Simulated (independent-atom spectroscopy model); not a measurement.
# Microprobe k-ratios of YTlS₂

Material: YTlS₂, density 5.664 g/cm³ (from a DFT-relaxed cell). Simulated microprobe data: single-scattering Monte Carlo (8000 tracks, Dirac elastic cross sections, Joy-Luo stopping), k-ratios against notional pure-element standards, absorption on the way out, no fluorescence or Coster-Kronig feeding. H to Be give no line.

Beam 15 keV at normal incidence, take-off angle 52.5°.

```
 line  mass share (%)  k-ratio  k / mass fraction  escaping fraction  mean depth (nm)
 Y Lα            24.9    0.247               0.99               0.80              310
Tl Mα            57.2    0.474               0.83               0.77              310
 S Kα            17.9    0.186               1.04               0.77              310
```

Run: 0.56 s of CPU time on 1 thread of Intel(R) Xeon(R) Processor @ 2.60GHz (shared host), peak memory 0.87 GiB. The time includes the standards where they had not yet been cached.
